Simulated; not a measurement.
**GaP (P6_3mc), random displacements**

Method: DFT PBE, scalar-relativistic, plane waves, PAW. Cutoff 420 eV, Γ-centred 12×12×4 k-points, Gaussian smearing of 0.05 eV. No spin polarisation. Energies are free energies at this smearing, counted from the undisturbed cell; pressure is positive in compression.

Zero of the scan (relaxed at this level; this wurtzite form isn't the usual structure):

```xyz
4
Lattice="3.8811 0.0000 0.0000 -1.9405 3.3611 0.0000 0.0000 0.0000 6.3938" Properties=species:S:1:pos:R:3 pbc="T T T"
Ga    1.9405    1.1204    3.1966
Ga    0.0000    2.2408    6.3935
P     1.9405    1.1204    5.5885
P     0.0000    2.2408    2.3916
```

The atoms are displaced (Å, in the unstrained cell):

```tsv
atom	ux	uy	uz
Ga1	0.004	0.021	-0.042
Ga2	-0.047	-0.042	0.031
P3	-0.040	-0.027	0.002
P4	0.083	0.048	0.009
```

Strain (Voigt, engineering shear): (0.0087, 0.0105, -0.0109, 0.0058, 0.0174, 0.0129).

What are the energy change, the stress and the forces?

ΔE = 18.6 meV/atom; stress (xx, yy, zz, yz, xz, xy; compression positive) (-1.53, -1.20, 1.50, 0.04, -0.10, -1.94) GPa; gap on the mesh 1.01 eV.
| atom | Fx (eV/Å) | Fy | Fz |
| --- | --- | --- | --- |
| Ga1 | 0.64 | 0.12 | 0.44 |
| Ga2 | -0.02 | 0.14 | -0.50 |
| P3 | 0.14 | -0.07 | 0.05 |
| P4 | -0.76 | -0.20 | 0.01 |

Cost: 1 run of about 1.3 core-minutes, on Intel Xeon Processor @ 2.50GHz (Skylake/Cascade Lake) (shared hosts).